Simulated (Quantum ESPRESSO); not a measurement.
Crystal: HgS.

```
Hg S
1.0
     0.00000    2.79076    2.79076
     2.79076    0.00000    2.79076
     2.79076    2.79076    0.00000
Hg S
1 1
Cartesian
  0.0000 0.0000 0.0000
  2.7908 2.7908 2.7908
```

Measurements of this composition are mostly on another form, of space group No. 152.

Base run:

* Program: Quantum ESPRESSO 7.5
* Functional: r2SCAN
* Potentials or basis: SG15 PBE 1.2
* Cutoff: 898 eV
* Density cutoff: 3592 eV
* k mesh: 6 × 6 × 6
* Occupations: fermi-dirac, width 0.05 eV
* Spin: no spin polarisation

Its results: band gap on the k mesh none (metal or under the smearing width); pressure -2.2 GPa.

Q: After a change of settings the same cell gave: band gap on the k mesh none (metal or under the smearing width); pressure -2.8 GPa. Which change was it?
A. functional from r2SCAN to TPSS
B. functional from r2SCAN to LDA; k mesh from 6 × 6 × 6 to 8 × 8 × 8
C. functional from r2SCAN to SCAN
D. functional from r2SCAN to AM05; k mesh from 6 × 6 × 6 to 8 × 8 × 8

A: C.

Caveats: the potentials were made for another functional, which shifts forces and pressure; spin-orbit coupling is left out, which moves the levels of the heavy elements.

Runs at the PBE level aren't shown here.

Time and hardware: 8 timed runs behind this (inputs of 2 atoms) needed 76 s to 8.3 min of wall time each (median 4.7 min), on one thread of Arm Neoverse V1. Among them: LDA band structure, 78 s; AM05 band structure, 79 s; r2SCAN band structure, 8 min; SCAN band structure, 8.2 min; TPSS band structure, 8.3 min. Each time covers all that its run computed. The hosts were shared with other jobs.
